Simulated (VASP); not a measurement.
The system is DyN.

```
Dy N
1.0
     0.00000    2.45250    2.45250
     2.45250    0.00000    2.45250
     2.45250    2.45250    0.00000
Dy N
1 1
Direct
  0.00000 0.00000 0.00000
  0.50000 0.50000 0.50000
```

Base run:

| Property | Result |
| --- | --- |
| Program | VASP 6.6.1 |
| Functional | r2SCAN |
| Potentials or basis | VASP PAW PBE potentials, release 64 (Dy, N) |
| Cutoff | 520 eV |
| k mesh | 9 × 9 × 9 |
| Occupations | fermi-dirac, width 0.05 eV |
| Spin | collinear spin, ferromagnetic start |
| Starting moments | [5.0, 0.0] μB |

Its results: pressure -3.6 GPa; net moment 5.03 μB per cell; site moments Dy +4.86; N +0.01 μB.

Task: The run is repeated on the same cell with these changes: functional from r2SCAN to SCAN; further incar settings from ALGO = Normal; EDIFF = 1e-07; NBANDS = 24 to ALGO = Normal; EDIFF = 1e-06. What comes out?

Result: Pressure -4.1 GPa; net moment 5.02 μB per cell; site moments Dy +4.89; N -0.00 μB.

Caveats: the magnetic or orbital state may not be the lowest; the PAW data sets were made with another functional, which shifts forces and pressure a little.

Wall times with 2 atoms in the input: r2SCAN band structure, 13 min; SCAN band structure, 14 min. They ran on one MPI rank of AMD EPYC 9R45 (Zen 5). Launch command: `mpirun -np 1 vasp_std > vasp.out`. The times give a sense of scale, and aren't a controlled comparison. The hosts were shared with other jobs.
